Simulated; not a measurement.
## NbRu: strain energy, fitted

NbRu, P4/mmm, a = 3.025 Å, c = 3.382 Å. The structure is a COD entry; whether it is the stable form wasn't checked. The program: PBEsol, PAW, 420 eV, Γ-centred 18×18×16 mesh on 2 atoms, Gaussian smearing 0.10 eV; no spin polarisation. Series: uniaxial strain along c, with a, b and atoms relaxed; x is the strain in per cent. y is the free energy over the unstrained cell, V0 = 15.479 Å³/atom.

```tsv
x (%)	y (meV/atom)
-3.0	?
-2.0	2.82
-1.0	0.50
0.0	0.00
1.0	1.19
2.0	3.83
3.0	7.73
```

Problem. Fit y = c2 x² + c3 x³ to the other rows, turn c2 into a modulus, and predict the missing energy.

Solution. Least squares on the rows shown. y = 0.7855 x² + 0.03096 x³. In eV per unit strain² c2 is 7.855; this is Young's modulus along the axis (E = ½ Y V0 ε²): 2 × 7.855 × 160.2 / (15.479) = 163 GPa. The unstrained cell keeps some stress along the strain, worth a slope of 0.33 meV/atom per %, which the form leaves out. With a term in x⁴ added, the coefficient of x² becomes 0.9517, 21 % more, which shows how far this figure hangs on the form. At x = -3.0 the fit asked for gives 6.23 meV/atom. The run gave 6.96 meV/atom, so the fit is 0.73 meV/atom too low, 9.4 % of the span of the series, against an rms of 0.29 meV/atom on the fitted rows. The row lies outside the fitted range. With a term in x⁴ added, a fit to the same known rows predicts 4.21 meV/atom, further off still.

Wall-clock times with 2 atoms in the input, where recorded: PBEsol single point, 16 s on one thread of Arm Neoverse V2; PBEsol cell relaxation (6 runs), 68 to 88 s each on one thread of Arm Neoverse V1. Launch command: `dft run input.yaml --threads 1 --pin off --max-ram 2560MiB --backend cpu --events-out ev --progress --plain --runs-dir out`. Each time covers all that its run computed. The hosts were shared, and the program was a development build.
